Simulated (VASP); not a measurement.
Write the native input for VASP 6.6.1 that does the following.

```
Task                   : single point
Functional             : PBE
Potentials or basis    : VASP PAW PBE potentials, release 64 (As, Pt)
Cutoff                 : 520 eV
k mesh                 : 10 × 10 × 10
Occupations            : gaussian, width 0.1 eV
Spin                   : no spin polarisation
Dipole correction      : no
Further INCAR settings : ALGO = Normal; EDIFF = 1e-07; NBANDS = 26
```

The structure of AsPt3 lies in POSCAR:

```
AsPt3
1.0
    3.9813571234      0.0000000000      0.0000000000
    0.0000000000      3.9813571234      0.0000000000
    0.0000000000      0.0000000000      3.9813571234
As Pt
1 3
Direct
    0.0000000000      0.0000000000      0.0000000000
    0.0000000000      0.5000000000      0.5000000000
    0.5000000000      0.0000000000      0.5000000000
    0.5000000000      0.5000000000      0.0000000000
```

The cell comes from a database or a generator and needn't be the stable form of this composition.

The cell isn't the ideal one: strained and moved within the space group.

The input as run:

INCAR

```
SYSTEM = AsPt3
PREC = Accurate
ENCUT = 520
EDIFF = 1E-7
ISMEAR = 0
SIGMA = 0.1
LREAL = .False.
LASPH = .True.
NELM = 100
ALGO = Normal
ISIF = 2
LWAVE = .False.
LCHARG = .False.
GGA = PE
NBANDS = 26
```

KPOINTS

```
regular mesh
0
Gamma
  10 10 10
  0 0 0
```

Potentials or basis: VASP PAW PBE potentials, release 64 (As, Pt).

The run is started by

```console
$ cat potpaw_PBE.64/As/POTCAR potpaw_PBE.64/Pt/POTCAR > POTCAR
$ mpirun -np 1 vasp_std > vasp.out
```

Results of the run:

```json
{
 "Pressure": "4.3 GPa",
 "Band gap on the k mesh": "none (metal or under the smearing width)"
}
```

It took 29 s on 1 thread of Intel(R) Xeon(R) 6975P-C (Granite Rapids), on a shared host, peak memory 0.22 GiB.
